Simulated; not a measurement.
# WO3: tests of the settings

Aim, for WO3: see how the SCF method moves the results.

Method: DFT PBE, scalar-relativistic, plane waves, PAW.

1 further run of the same task is left out (for a broken database entry).

## Step 1: The starting structure

The structure is tetragonal, space group P4/nmm (No. 129). Conventional cell: a = 5.303 Å, b = 5.303 Å, c = 3.935 Å, α = 90.00°, β = 90.00°, γ = 90.00°. W (site symmetry 4mm) is surrounded by 6 O at 1.73 to 2.21 Å. O (site symmetry 2/m) is surrounded by 2 W at 1.89 Å. O (site symmetry 4mm) is surrounded by 2 W at 1.73 to 2.21 Å.

As a file:

```xyz
8
Lattice="5.3031 0.0000 0.0000 0.0000 5.3031 0.0000 0.0000 0.0000 3.9348" Properties=species:S:1:pos:R:3 pbc="T T T"
W     2.6515    0.0000    3.6735
W     0.0000    2.6515    0.2613
O     1.3258    3.9773    0.0000
O     3.9773    3.9773    0.0000
O     3.9773    1.3258    0.0000
O     1.3258    1.3258    0.0000
O     2.6515    0.0000    1.9438
O     0.0000    2.6515    1.9910
```

The structure comes from the Crystallography Open Database; it is used as listed.

## Step 2: The base run, which the others are set against

input.yaml reads:

```yaml
crystal:
  lattice:
    - [5.3031, 0.0, 0.0]
    - [0.0, 5.3031, 0.0]
    - [0.0, 0.0, 3.9348]
  atoms:
    - { symbol: W, position: [0.5, 0.0, 0.9336] }
    - { symbol: W, position: [0.0, 0.5, 0.0664] }
    - { symbol: O, position: [0.25, 0.75, 0.0] }
    - { symbol: O, position: [0.75, 0.75, 0.0] }
    - { symbol: O, position: [0.75, 0.25, 0.0] }
    - { symbol: O, position: [0.25, 0.25, 0.0] }
    - { symbol: O, position: [0.5, 0.0, 0.494] }
    - { symbol: O, position: [0.0, 0.5, 0.506] }
basis:
  ecutwfc: 420
kpoints:
  mp_grid: { grid: [6, 6, 8] }
hamiltonian:
  xc: pbe
scf:
  occupations: { method: gaussian, width: 0.02 }
output:
  forces: true
  stress: true
  eigenvalues: true
  populations: true
  write_density: true
  write_potential: true
  elf: true
  volumetric_format: npy
```

Its results, from an earlier run: -3022.0861 eV/atom at zero smearing, pressure 7.63 GPa, largest force 1.060 eV/Å, gap on the mesh 0.65 eV, in 8 SCF cycles and 16 s.

## Step 3: SCF method set to broyden

input.yaml: that of step 2 with these lines changed.

```diff
@@ -22,2 +22,6 @@
   occupations: { method: gaussian, width: 0.02 }
+  mixing: { algorithm: broyden }
+  max_iter: 120
+  lower_state_search: "off"
+  initial_density: { chi_scale: 0, normalization: atom }
 output:
@@ -26,6 +30 @@
   eigenvalues: true
-  populations: true
-  write_density: true
-  write_potential: true
-  elf: true
-  volumetric_format: npy
```

Launch:

```sh
> dft run input.yaml --threads 2 --pin off --max-ram 5120MiB --backend cpu --events-out ev --progress --plain --runs-dir out
```

What it wrote (excerpt; [...] marks lines left out):

```text
Warning: RAYON_NUM_THREADS=2 ignored (pool sized by the plan → 2); use --threads N
[...]
Pseudopotentials: kind: paw
Pseudopotential: W, paw, valence charge 14, recommended cutoff 420 eV (normal), W.paw
Pseudopotential: O, paw, valence charge 6, recommended cutoff 420 eV (normal), O.paw
Functional definition: PBE
[...]
Crystal: 8 atoms, lattice volume = 110.658 Å³
Basis set: ecut = 420 eV, 2141 PW (Γ), exchange–correlation on 72×72×54 points (8 copies of the dense FFT grid, shifted against one another)
Bands: 40, of which v1, the nominal top of the filled ones, is band 32 counted from 1 (31 counted from 0)
Symmetry: 16 space group operations
Space group: P4/nmm (ITA 129), of the structure as read, at distance tolerance 4.8e-5 Å
k-points: 50 of 288
[...]
SCF iter   1: F=—  HF=-24188.970691 eV  |F-HF|=—  |Δ(HF+E_count)|=         —  Δρ=2.05e-1  dr2=4.74e1  ethr=3.10e-3  ⟨swp⟩=5.8  Hψ=7758  notcnv=0
[...]
SCF iter  11: F=-24176.688514 eV  HF=-24176.688514 eV  |F-HF|=9.17e-10  |Δ(HF+E_count)|=   1.94e-7  Δρ=3.17e-6  dr2=8.89e-9  ethr=1.56e-10  ⟨swp⟩=7.9  Hψ=7828  notcnv=0
[...]
SCF converged after 11 iterations
Stability not checked: this state was not tested for a lower state beside it, because the mixer in use, unlike msr1, does not test its closes by its own steps (another_mixer; see scf.mixing.algorithm and scf.lower_state_search)
Free energy (F): -24176.688514 eV
[...]
E sigma→0 (E₀):  -24176.688514 eV
Fermi energy:    6.521085 eV
[...]
--- Forces (eV/Å), atoms counted from 1 ---
  atom   1  W      0.00000000     0.00000000     0.73752544
  atom   2  W      0.00000000     0.00000000    -0.73752544
  atom   3  O      0.00000000     0.00000000     0.00000000
  atom   4  O      0.00000000    -0.00000000     0.00000000
  atom   5  O      0.00000000     0.00000000     0.00000000
  atom   6  O      0.00000000    -0.00000000     0.00000000
  atom   7  O      0.00000000     0.00000000    -1.06006569
  atom   8  O      0.00000000     0.00000000     1.06006569
[...]
--- Stress (GPa, compression-positive) ---
        6.411386       0.000000       0.000000
        0.000000       6.411386       0.000000
        0.000000       0.000000      10.079115
  P = ⅓ Tr σ = 7.6340 GPa (76.340 kbar)
--- Band table (eV; the first three rows and the last of 50) ---
[...]
```

Run time: 18 s. Hardware: 2 threads of Intel Xeon at 2.50GHz (Skylake/Cascade Lake), shared host; peak memory 0.47 GiB.

Result: -3022.0861 eV/atom at zero smearing, pressure 7.63 GPa, largest force 1.060 eV/Å and a gap of 0.65 eV on the mesh.

## Step 4: SCF method: msr1

input.yaml: that of step 3 with these lines changed.

```diff
@@ -22,3 +22,3 @@
   occupations: { method: gaussian, width: 0.02 }
-  mixing: { algorithm: broyden }
+  mixing: { algorithm: msr1 }
   max_iter: 120
```

Launch:

```sh
> dft run input.yaml --threads 2 --pin off --max-ram 5120MiB --backend cpu --events-out ev --progress --plain --runs-dir out
```

What it wrote (excerpt; [...] marks lines left out):

```text
Warning: RAYON_NUM_THREADS=2 ignored (pool sized by the plan → 2); use --threads N
[...]
[... 4 set-up lines as earlier in the session ...]
[...]
Crystal: 8 atoms, lattice volume = 110.658 Å³
Basis set: ecut = 420 eV, 2141 PW (Γ), exchange–correlation on 72×72×54 points (8 copies of the dense FFT grid, shifted against one another)
Bands: 40, of which v1, the nominal top of the filled ones, is band 32 counted from 1 (31 counted from 0)
[... 2 set-up lines as earlier in the session ...]
k-points: 50 of 288
[...]
SCF iter   1: F=—  HF=-24188.971980 eV  |F-HF|=—  |Δ(HF+E_count)|=         —  Δρ=2.05e-1  dr2=4.74e1  ethr=3.10e-3  ⟨swp⟩=5.8  Hψ=7758  notcnv=0
[...]
SCF iter  12: F=-24176.688514 eV  HF=-24176.688514 eV  |F-HF|=5.38e-9  |Δ(HF+E_count)|=   1.37e-8  Δρ=6.91e-6  dr2=2.25e-8  ethr=1.56e-10  ⟨swp⟩=4.1  Hψ=5834  notcnv=0
[...]
SCF converged after 12 iterations
Free energy (F): -24176.688514 eV
[...]
E sigma→0 (E₀):  -24176.688514 eV
Fermi energy:    6.521121 eV
[...]
--- Forces (eV/Å), atoms counted from 1 ---
  atom   1  W      0.00000000     0.00000000     0.73756861
  atom   2  W      0.00000000     0.00000000    -0.73756861
  atom   3  O      0.00000000     0.00000000     0.00000000
  atom   4  O      0.00000000    -0.00000000     0.00000000
  atom   5  O      0.00000000     0.00000000     0.00000000
  atom   6  O      0.00000000    -0.00000000     0.00000000
  atom   7  O      0.00000000     0.00000000    -1.06005305
  atom   8  O      0.00000000     0.00000000     1.06005305
[...]
--- Stress (GPa, compression-positive) ---
        6.411676       0.000000       0.000000
        0.000000       6.411676       0.000000
        0.000000       0.000000      10.079637
  P = ⅓ Tr σ = 7.6343 GPa (76.343 kbar)
--- Band table (eV; the first three rows and the last of 50) ---
[...]
```

Wall time 18 s (2 threads of Intel Xeon at 2.50GHz (Skylake/Cascade Lake), shared host); peak memory 0.47 GiB.

Result: -3022.0861 eV/atom at zero smearing, pressure 7.63 GPa, largest force 1.060 eV/Å and a gap of 0.65 eV on the mesh.

## Step 5: SCF method set to direct-min

input.yaml: that of step 4 with these lines changed.

```diff
@@ -22,6 +22,3 @@
   occupations: { method: gaussian, width: 0.02 }
-  mixing: { algorithm: msr1 }
-  max_iter: 120
-  lower_state_search: "off"
-  initial_density: { chi_scale: 0, normalization: atom }
+  algorithm: direct_min
 output:
```

Launch:

```sh
> dft run input.yaml --threads 2 --pin off --max-ram 5120MiB --backend cpu --events-out ev --progress --plain --runs-dir out
```

What it wrote (excerpt; [...] marks lines left out):

```text
Warning: RAYON_NUM_THREADS=2 ignored (pool sized by the plan → 2); use --threads N
[...]
[... 4 set-up lines as earlier in the session ...]
[...]
Crystal: 8 atoms, lattice volume = 110.658 Å³
Basis set: ecut = 420 eV, 2141 PW (Γ), exchange–correlation on 72×72×54 points (8 copies of the dense FFT grid, shifted against one another)
Bands: 40, of which v1, the nominal top of the filled ones, is band 32 counted from 1 (31 counted from 0)
[... 2 set-up lines as earlier in the session ...]
k-points: 50 of 288
[...]
SCF iter   1: F=—  HF=-24176.686219 eV  |F-HF|=—  |Δ(HF+E_count)|=         —  Δρ=2.80e-3  dr2=4.99e-3  ethr=1.77e-3  ⟨swp⟩=5.9  Hψ=8538  notcnv=0
[...]
Stability not checked: this state was not tested for a lower state beside it, because a direct minimisation reached the state, and no test of it is asked (direct_minimisation; see scf.lower_state_search)
Free energy (F): -24176.688514 eV
[...]
E sigma→0 (E₀):  -24176.688514 eV
Fermi energy:    6.521125 eV
[...]
--- Forces (eV/Å), atoms counted from 1 ---
  atom   1  W      0.00000000     0.00000000     0.73761799
  atom   2  W      0.00000000     0.00000000    -0.73761799
  atom   3  O      0.00000000     0.00000000     0.00000000
  atom   4  O      0.00000000    -0.00000000     0.00000000
  atom   5  O     -0.00000000     0.00000000     0.00000000
  atom   6  O      0.00000000    -0.00000000     0.00000000
  atom   7  O      0.00000000     0.00000000    -1.06014247
  atom   8  O      0.00000000     0.00000000     1.06014247
[...]
--- Stress (GPa, compression-positive) ---
        6.411658       0.000000       0.000000
        0.000000       6.411658       0.000000
        0.000000       0.000000      10.079931
  P = ⅓ Tr σ = 7.6344 GPa (76.344 kbar)
--- Band table (eV; the first three rows and the last of 50) ---
[...]
```

Wall time 37 s (2 threads of Intel Xeon at 2.50GHz (Skylake/Cascade Lake), shared host); peak memory 0.77 GiB.

This run gives -3022.0861 eV/atom at zero smearing, pressure 7.63 GPa, largest force 1.060 eV/Å and a gap of 0.65 eV on the mesh.

## Step 6: SCF method set to davidson

input.yaml: that of step 5 with these lines changed.

```diff
@@ -22,3 +22,3 @@
   occupations: { method: gaussian, width: 0.02 }
-  algorithm: direct_min
+  eigensolver: { kind: davidson }
 output:
```

Launch:

```sh
> dft run input.yaml --threads 2 --pin off --max-ram 5120MiB --backend cpu --events-out ev --progress --plain --runs-dir out
```

What it wrote (excerpt; [...] marks lines left out):

```text
Warning: RAYON_NUM_THREADS=2 ignored (pool sized by the plan → 2); use --threads N
[...]
[... 4 set-up lines as earlier in the session ...]
[...]
Crystal: 8 atoms, lattice volume = 110.658 Å³
Basis set: ecut = 420 eV, 2141 PW (Γ), exchange–correlation on 72×72×54 points (8 copies of the dense FFT grid, shifted against one another)
Bands: 40, of which v1, the nominal top of the filled ones, is band 32 counted from 1 (31 counted from 0)
[... 2 set-up lines as earlier in the session ...]
k-points: 50 of 288
[...]
SCF iter   1: F=—  HF=-24176.687003 eV  |F-HF|=—  |Δ(HF+E_count)|=         —  Δρ=2.80e-3  dr2=4.99e-3  ethr=1.77e-3  ⟨swp⟩=5.9  Hψ=8538  notcnv=0
[...]
SCF converged after 8 iterations
Free energy (F): -24176.688514 eV
[...]
E sigma→0 (E₀):  -24176.688514 eV
Fermi energy:    6.521140 eV
[...]
--- Forces (eV/Å), atoms counted from 1 ---
  atom   1  W      0.00000000     0.00000000     0.73763653
  atom   2  W      0.00000000     0.00000000    -0.73763653
  atom   3  O      0.00000000     0.00000000     0.00000000
  atom   4  O      0.00000000     0.00000000    -0.00000000
  atom   5  O      0.00000000     0.00000000    -0.00000000
  atom   6  O      0.00000000    -0.00000000     0.00000000
  atom   7  O      0.00000000     0.00000000    -1.06026930
  atom   8  O      0.00000000     0.00000000     1.06026930
[...]
--- Stress (GPa, compression-positive) ---
        6.412007       0.000000       0.000000
        0.000000       6.412007       0.000000
        0.000000       0.000000      10.079765
  P = ⅓ Tr σ = 7.6346 GPa (76.346 kbar)
--- Band table (eV; the first three rows and the last of 50) ---
[...]
```

Run time: 21 s. Hardware: 2 threads of Intel Xeon at 2.50GHz (Skylake/Cascade Lake), shared host; peak memory 0.47 GiB.

This run gives -3022.0861 eV/atom at zero smearing, pressure 7.63 GPa, largest force 1.060 eV/Å and a gap of 0.65 eV on the mesh.

## Step 7: What the SCF method changes

Broyden and MSR1 are mixers and start from plain atomic densities here; direct minimisation and the Davidson eigensolver start from the program's default start, so the two pairs are not like for like.

```csv
SCF method,converged,SCF cycles,energy above the lowest (meV/atom),CPU time
broyden,yes,11,0.00,34 s
msr1,yes,12,0.00,35 s
direct-min,yes,5,0.00,69 s
davidson,yes,8,0.00,41 s
```

The times were taken beside other jobs on the same host; read them as orders of magnitude.

Residual dr2 (eV) at cycles 1, 3, 5 and 9:

```csv
SCF method,1,3,5,9
broyden,4.7e+01,5.1e-01,2.0e-02,6.3e-06
msr1,4.7e+01,5.4e-01,7.5e-02,1.2e-04
direct-min,5.0e-03,4.9e-05,8.0e-09,done
davidson,5.0e-03,3.8e-04,6.9e-06,done
```

## Step 8: Outcome

| quantity | value |
| --- | --- |
| fewest cycles, SCF method | 5 with direct-min |

**Reading.** For the SCF method, the fewest cycles, 5, come with direct-min; the most, 12, with msr1. Cycles differ in cost: the least time, 34 s, goes to broyden, and the two pairs had different starts. The converged energies agree, as they must where the state is the same. The listed cell is far from this method's equilibrium (7.6 GPa, forces up to 1.06 eV/Å), so its values are not those of the relaxed crystal. Spin-orbit coupling is left out, which matters for the bands of W.
